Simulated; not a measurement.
**Sc3InB: one crystal by all-electron and frozen-core methods**

The same cell of Sc3InB is computed with LAPW, all electrons, PAW with frozen cores and datasets made for this crystal, to set the results side by side.

Computed with an electronic-structure code (DFT PBE, scalar-relativistic, unless a step's input says otherwise).

## Step 1: The system as given

The structure is cubic, space group Pm-3m (No. 221). The conventional cell has a = 4.560 Å, b = 4.560 Å, c = 4.560 Å, α = 90.00°, β = 90.00°, γ = 90.00°. Sc (site symmetry 4/mmm) has 2 B at 2.28 Å as nearest neighbours. In (site symmetry m-3m) is surrounded by 12 Sc at 3.22 Å. B (site symmetry m-3m) has 6 Sc at 2.28 Å as nearest neighbours.

Coordinates:

```cif
data_structure
_symmetry_space_group_name_H-M 'P 1'
_symmetry_Int_Tables_number 1
_cell_length_a 4.5600
_cell_length_b 4.5600
_cell_length_c 4.5600
_cell_angle_alpha 90.000
_cell_angle_beta 90.000
_cell_angle_gamma 90.000
_cell_volume 94.82
loop_
_atom_site_label
_atom_site_type_symbol
_atom_site_fract_x
_atom_site_fract_y
_atom_site_fract_z
_atom_site_occupancy
Sc1 Sc 0.00000 0.50000 0.50000 1
Sc2 Sc 0.50000 0.00000 0.50000 1
Sc3 Sc 0.50000 0.50000 0.00000 1
In1 In 0.00000 0.00000 0.00000 1
B1 B 0.50000 0.50000 0.50000 1
```

The geometry is a database entry used as it stands. It may stem from high pressure or temperature, or be incomplete, so it serves as a test cell.

Atoms are numbered in the order of the input: Sc1, Sc2, Sc3, In4, B5.

## Step 2: LAPW, all electrons

input.yaml

```yaml
crystal:
  lattice:
    - [4.56, 0.0, 0.0]
    - [0.0, 4.56, 0.0]
    - [0.0, 0.0, 4.56]
  atoms:
    - { symbol: Sc, position: [0.0, 0.5, 0.5] }
    - { symbol: Sc, position: [0.5, 0.0, 0.5] }
    - { symbol: Sc, position: [0.5, 0.5, 0.0] }
    - { symbol: In, position: [0.0, 0.0, 0.0] }
    - { symbol: B, position: [0.5, 0.5, 0.5] }
kpoints:
  mp_grid: { grid: [6, 6, 6] }
  band_path:
    path:
      - [0.0, 0.0, 0.0]
      - [0.0, 0.5, 0.0]
      - [0.5, 0.5, 0.0]
      - [0.0, 0.0, 0.0]
      - [0.5, 0.5, 0.5]
      - [0.0, 0.5, 0.0]
      - [0.5, 0.5, 0.5]
      - [0.5, 0.5, 0.0]
    npoints: 8
scf:
  occupations: { method: fermi_dirac, width: 0.03 }
hamiltonian:
  xc: pbe
  pseudopotentials: { kind: all_electron, lapw: { basis_error: 0.001 } }
output:
  forces: true
  stress: true
  eigenvalues: true
  populations: true
  dos: { projected: true, de: 0.2, e_range: [-14, 8] }
```

The log of the run, shortened:

```text
Sc: projections on atomic orbitals take those of the free atom 1s2 2s2 2p6 3s2 3p6 3d1 4s2, of charge +0.00 (hamiltonian.pseudopotentials.projection_atoms)
In: projections on atomic orbitals take those of the free atom 1s2 2s2 2p6 3s2 3p6 3d10 4s2 4p6 4d10 5s2 5p1, of charge +0.00 (hamiltonian.pseudopotentials.projection_atoms)
B: projections on atomic orbitals take those of the free atom 1s2 2s2 2p1, of charge +0.00 (hamiltonian.pseudopotentials.projection_atoms)
LAPW: plane waves up to 8.116 Å⁻¹, error target 1.0e-3 eV per atom; small_component_spin mean_spin; B in spheres of 0.951 Å, 5 of its electrons in bands, Dirac shells []; Sc in spheres of 1.329 Å, 11 of its electrons in bands, Dirac shells []; In in spheres of 1.418 Å, 21 of its electrons [...]
Pseudopotentials: kind: all_electron
Pseudopotential: Sc, LAPW, valence charge 11, Koelling and Harmon's equation, gaussian nucleus
Pseudopotential: In, LAPW, valence charge 21, Koelling and Harmon's equation, gaussian nucleus
Pseudopotential: B, LAPW, valence charge 5, Koelling and Harmon's equation, gaussian nucleus
Functional definition: PBE
[...]
Crystal: 5 atoms, lattice volume = 94.819 Å³
Basis set: ecut = 250.93907509268092 eV, 847 PW (Γ), exchange–correlation at level 2
Bands: 36, of which v1, the nominal top of the filled ones, is band 30 counted from 1 (29 counted from 0)
Symmetry: 48 space group operations
Space group: Pm-3m (ITA 221), of the structure as read, at distance tolerance 4.6e-5 Å
k-points: 20 of 216
[...]
SCF iter   1: F=—  HF=-223115.534111 eV  |F-HF|=—  |Δ(HF+E_count)|=         —  Δρ=8.32e-2  dr2=1.72e1  ethr=2.91e-2  ⟨swp⟩=2.0  Hψ=4969  notcnv=0
[...]
the basis was enlarged: its passes take 429.5 KiB over the memory plan, 2 of 2 planned eigensolver slots
[...]
SCF iter  10: F=-223110.668795 eV  HF=-223110.668795 eV  |F-HF|=2.03e-8  |Δ(HF+E_count)|=   3.39e-7  Δρ=6.60e-6  dr2=6.94e-8  ethr=4.20e-9  ⟨swp⟩=2.0  Hψ=2229  notcnv=0
[...]
NSCF: frozen V_eff on 57 k-points
SCF converged after 10 iterations
Free energy (F): -223110.668795 eV
[...]
E sigma→0 (E₀):  -223110.661484 eV
Entropy (-TS):   -0.014622 eV (-2.924 meV/atom)
Fermi energy:    11.494069 eV
[...]
--- Forces (eV/Å), atoms counted from 1 ---
  atom   1  Sc     0.00000000     0.00000000     0.00000000
  atom   2  Sc    -0.00000000     0.00000000     0.00000000
  atom   3  Sc    -0.00000000    -0.00000000     0.00000000
  atom   4  In    -0.00000000     0.00000000     0.00000000
  atom   5  B      0.00000000    -0.00000000    -0.00000000
[...]
--- Stress (GPa, compression-positive) ---
        7.699859       0.000000       0.000000
        0.000000       7.699859       0.000000
        0.000000       0.000000       7.699859
  P = ⅓ Tr σ = 7.6999 GPa (76.999 kbar)
--- Band table (eV; the first three rows and the last of 20) ---
[...]
--- Löwdin populations: 5 sites ---
  site symbol       q [e]
     0     Sc     20.2152
     1     Sc     20.2152
     2     Sc     20.2152
     3     In     50.1299
     4      B      6.0993
  spilling = 0.001070 (of n_electrons = 117.000000)
```

It took 16 s on 2 threads, shared host.

Result: pressure 7.70 GPa; no gap.

Levels at the path's labelled points, in eV from the Fermi level:

| point | band 27 | band 28 | band 29 | band 30 | band 31 | band 32 | band 33 |
| --- | --- | --- | --- | --- | --- | --- | --- |
| Γ | -0.02 | 0.04 | 0.04 | 0.39 | 0.39 | 0.39 | 3.03 |
| X | -0.23 | -0.23 | -0.15 | -0.15 | 0.71 | 1.12 | 2.10 |
| M | -0.85 | -0.46 | -0.46 | -0.18 | 1.75 | 1.75 | 2.07 |
| Γ | -0.02 | 0.04 | 0.04 | 0.39 | 0.39 | 0.39 | 3.03 |
| R | -2.59 | -0.66 | -0.66 | -0.66 | 2.01 | 2.01 | 2.01 |
| X | -0.23 | -0.23 | -0.15 | -0.15 | 0.71 | 1.12 | 2.10 |
| R | -2.59 | -0.66 | -0.66 | -0.66 | 2.01 | 2.01 | 2.01 |
| M | -0.85 | -0.46 | -0.46 | -0.18 | 1.75 | 1.75 | 2.07 |

## Step 3: PAW with frozen cores

input.yaml: that of step 2 with these lines changed.

```diff
@@ -28,3 +28,3 @@
   xc: pbe
-  pseudopotentials: { kind: all_electron, lapw: { basis_error: 0.001 } }
+  pseudopotentials: { kind: paw }
 output:
@@ -33,3 +33,5 @@
   eigenvalues: true
+  efg: { contact_densities: true }
   populations: true
+  bader: true
   dos: { projected: true, de: 0.2, e_range: [-14, 8] }
```

The log of the run, shortened:

```text
In: output.efg is read without spin–orbit coupling, which moves field gradients at and beside such atoms by some per cent and up to a factor of two; PAW files take it under magnetization.noncollinear and magnetization.spin_orbit
[...]
Pseudopotentials: kind: paw
Pseudopotential: Sc, paw, valence charge 11, recommended cutoff 420 eV (normal)
Pseudopotential: In, paw, valence charge 13, recommended cutoff 420 eV (normal)
Pseudopotential: B, paw, valence charge 3, recommended cutoff 420 eV (normal)
[... 1 set-up line as earlier in the session ...]
[...]
Crystal: 5 atoms, lattice volume = 94.819 Å³
Basis set: ecut = 420 eV, 1863 PW (Γ), exchange–correlation on 64×64×64 points (8 copies of the dense FFT grid, shifted against one another)
Bands: 30, of which v1, the nominal top of the filled ones, is band 25 counted from 1 (24 counted from 0)
[... 1 set-up line as earlier in the session ...]
[...]
            electrostatic potential = -2371.189225 V   contact ρ = 48558.740069 e/Å³
  atom   3  Sc V_zz =   -10.763995   η = 0.0000   by run symmetry: allowed
            electrostatic potential = -2371.189225 V   contact ρ = 48558.740069 e/Å³
[...]
            electrostatic potential = -7939.449136 V   contact ρ = 1133022.929607 e/Å³
[...]
            electrostatic potential = -329.790833 V   contact ρ = 488.557662 e/Å³
--- Band table (eV; the first three rows and the last of 20) ---
[...]
--- Löwdin populations: 5 sites ---
  site symbol       q [e]
     0     Sc     10.2318
     1     Sc     10.2318
     2     Sc     10.2318
     3     In     14.0703
     4      B      4.0857
  spilling = 0.003032 (of n_electrons = 49.000000)
--- Bader charges: 5 sites ---
  site symbol  charge [e]  shift [e]
     0     Sc      1.3848     0.0001
     1     Sc      1.3848     0.0001
     2     Sc      1.3848     0.0001
     3     In     -1.8546     0.0000
     4      B     -2.2999     0.0002
  estimated error of the sums over rays = 7.0e-4 e
```

Wall time 19 s (2 threads, shared host).

Result: pressure 7.68 GPa; no gap; Vzz Sc1 -10.76 (η = 0.00), In4 0 (by symmetry or below 0.004), B5 0 (by symmetry or below 0.004) (10²¹ V/m²).

| atom | Bader charge (e) | basin volume (Å³) |
| --- | --- | --- |
| Sc1 | +1.38 | 12.45 |
| In4 | -1.85 | 37.95 |
| B5 | -2.30 | 19.51 |

## Step 4: Datasets made for this crystal

input.yaml: that of step 3 with these lines changed.

```diff
@@ -28,3 +28,3 @@
   xc: pbe
-  pseudopotentials: { kind: paw }
+  pseudopotentials: { kind: all_electron, datasets: crystal }
 output:
@@ -34,4 +34 @@
   efg: { contact_densities: true }
-  populations: true
-  bader: true
-  dos: { projected: true, de: 0.2, e_range: [-14, 8] }
```

The log of the run, shortened:

```text
[...]
In: output.efg is read without spin–orbit coupling, which moves field gradients at and beside such atoms by some per cent and up to a factor of two; PAW files take it under magnetization.noncollinear and magnetization.spin_orbit
[...]
[... 1 set-up line as earlier in the session ...]
Pseudopotential: Sc, paw, valence charge 11, recommended cutoff 260 eV (normal), Koelling and Harmon's equation, gaussian nucleus
Pseudopotential: In, paw, valence charge 13, recommended cutoff 260 eV (normal), Koelling and Harmon's equation, gaussian nucleus
Pseudopotential: B, paw, valence charge 3, recommended cutoff 260 eV (normal), Koelling and Harmon's equation, gaussian nucleus
[... 1 set-up line as earlier in the session ...]
[...]
Crystal: 5 atoms, lattice volume = 94.819 Å³
Basis set: ecut = 260 eV, 895 PW (Γ), exchange–correlation on 48×48×48 points (8 copies of the dense FFT grid, shifted against one another)
[...]
--- Stress (GPa, compression-positive) ---
        7.698882       0.000000       0.000000
        0.000000       7.698882       0.000000
       -0.000000       0.000000       7.698882
  P = ⅓ Tr σ = 7.6989 GPa (76.989 kbar)
--- PAW observables at the nuclei: V_zz in 10²¹ V/m², potentials from the cell's mean, atoms counted from 1 ---
  atom   1  Sc V_zz =   -11.035899   η = 0.0000   by run symmetry: allowed
            electrostatic potential = -2371.117797 V   contact ρ = 48604.530608 e/Å³
  atom   2  Sc V_zz =   -11.035899   η = 0.0000   by run symmetry: allowed
            electrostatic potential = -2371.117797 V   contact ρ = 48604.530595 e/Å³
  atom   3  Sc V_zz =   -11.035899   η = 0.0000   by run symmetry: allowed
            electrostatic potential = -2371.117797 V   contact ρ = 48604.530649 e/Å³
[...]
            electrostatic potential = -7939.480658 V   contact ρ = 1132964.064332 e/Å³
[...]
            electrostatic potential = -329.746097 V   contact ρ = 488.589881 e/Å³
--- Band table (eV; the first three rows and the last of 20) ---
[... band rows left out ...]
[...]
```

Run time: 13 s. Hardware: 2 threads, shared host.

This run gives: pressure 7.70 GPa; no gap; Vzz Sc1 -11.04 (η = 0.00), In4 0 (by symmetry or below 0.004), B5 0 (by symmetry or below 0.004) (10²¹ V/m²).

| atom | contact density (e/Å³) |
| --- | --- |
| Sc1 | 48604.53 |
| In4 | 1132964 |
| B5 | 488.5899 |

## Step 5: Side by side

| method | pressure (GPa) | Vzz Sc1 (10²¹ V/m²) | SCF cycles, all passes |
| --- | --- | --- | --- |
| LAPW | 7.70 | – | 10 |
| PAW | 7.68 | -10.76 | 6 |
| crystal datasets | 7.70 | -11.04 | 11 |

## Step 6: Results

| quantity | value |
| --- | --- |
| pressure | LAPW 7.70, PAW 7.68, crystal datasets 7.70 GPa |
| gap (LAPW) | none |
| Bader charges (PAW) | Sc1 +1.38, In4 -1.85, B5 -2.30 e |

What this shows: At this geometry the cell is under compression of 7.7 GPa, so it would expand if let go. With 59 electrons in the bands of a cell, and no spin, a band must be partly filled: it is a metal at this level. Sc 3d carries the largest share, 61 %, of the projected states within 0.3 eV of the Fermi level. The projection holds only the free atom's occupied shells (Sc 4s, Sc 3d, In 5s, In 5p, B 2s, B 2p in this range). The field gradient at Sc1, the largest by crystal datasets, is -10.76 by PAW and -11.04 by crystal datasets (10²¹ V/m²), within 5 %. No spin–orbit coupling: at heavy atoms the gradients can be off by tens of per cent for that reason. In pressure, PAW differs from LAPW by -0.02 GPa.
